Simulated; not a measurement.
The system is BiAu.

```xyz
2
Lattice="2.2232 -2.2010 0.0000 2.2232 2.2010 0.0000 -0.1657 0.0000 5.7036" Properties=species:S:1:pos:R:3 pbc="T T T"
Bi   -0.0828    0.0000    2.8518
Au    0.0000    0.0000    0.0000
```

The cell comes from a database or a generator and needn't be the stable form of this composition.

Base run:

* Program: an electronic-structure code
* Functional: LDA
* Potentials or basis: all-electron LAPW, scalar-relativistic
* Cutoff: 255 eV
* Density cutoff: 1020 eV
* Basis error allowed: 0.001 eV/atom
* k mesh: 9 × 9 × 5
* Occupations: fermi-dirac, width 0.05 eV
* Spin: no spin polarisation

Its results: pressure -5.6 GPa.

Problem. After a change of settings the same cell gave: pressure 0.1 GPa. Which change was it?
A. functional from LDA to PBEsol
B. functional from LDA to RPBE
C. functional from LDA to BLYP
D. functional from LDA to PBE; occupations from fermi-dirac, width 0.05 eV to gaussian, width 0.05 eV

Solution. D.

Not every run made on this cell is shown here.

Timing: 9 timed runs behind this (inputs of 2 atoms) needed 61 to 73 s of wall time each (median 71 s), on one thread of Arm Neoverse V1 or Intel Xeon at 2.7 GHz. The hosts were shared with other jobs. The program was a development build.
